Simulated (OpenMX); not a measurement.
# InP in OpenMX: convergence with Kgrid

The system is InP.

```
CELL_PARAMETERS angstrom
0.00000 2.93050 2.93050
2.93050 0.00000 2.93050
2.93050 2.93050 0.00000
ATOMIC_POSITIONS crystal
In 0.97284 0.02840 0.98505
P 0.73457 0.77547 0.75946
```

The cell isn't the ideal one: atoms moved at random, drawn with an rms of 0.1 Å.

| Quantity | Value |
| --- | --- |
| Program | OpenMX 3.8.5 |
| Task | convergence study |
| Functional | PBE |
| Potentials or basis | OpenMX 2013 PBE set, In7.0-s3p2d2, P7.0-s2p2d1f1, grid cutoff 500 Ry |
| k mesh | 1 × 1 × 1 |
| Occupations | fermi-dirac, width 0.05 eV |
| Spin | no spin polarisation |

These are the settings of the first run; the series varies Kgrid, with any setting tied to it.

Hardware: 1 thread of Arm Neoverse V1, on a shared host.

Problem. The values tried are 1 1 1, 3 3 3, 5 5 5, 7 7 7, 9 9 9, 11 11 11, loosest first. From which on does the energy stay within 1 meV/atom of the tightest run that finished?

Solution. From 9 9 9 on.

| Kgrid | energy less the tightest run, at zero smearing (meV/atom) | pressure (GPa) | largest force (eV/Å) | gap on the mesh (eV) | SCF cycles | CPU time (s) | peak memory (GiB) |
| --- | --- | --- | --- | --- | --- | --- | --- |
| 1 1 1 | 7534.02 | 46.38 | 0.585 | - | 22 | 66 | 0.8 |
| 3 3 3 | 197.49 | 6.08 | 1.349 | 0.632 | 18 | 62 | 0.8 |
| 5 5 5 | 17.16 | 5.37 | 1.322 | 0.665 | 17 | 64 | 0.8 |
| 7 7 7 | 2.28 | 5.34 | 1.318 | 0.670 | 17 | 71 | 0.8 |
| 9 9 9 | 0.34 | 5.35 | 1.317 | 0.671 | 17 | 85 | 0.8 |
| 11 11 11 | 0.00 | 5.36 | 1.317 | 0.672 | 17 | 110 | 0.8 |

Against the tightest run, the pressure stays within 0.1 GPa from 5 5 5 on; the largest force stays within 0.005 eV/Å from 7 7 7 on; the gap on the mesh stays within 0.01 eV from 5 5 5 on. The tightest run that finished is the yardstick and may itself not be fully converged.

Caveat, for the tightest run too: spin-orbit coupling is left out, which moves the levels of the heavy elements; an odd mesh through Γ misses points on the zone boundary, where band edges often lie; the basis of atomic orbitals isn't converged, which shifts pressures, moduli and gaps.
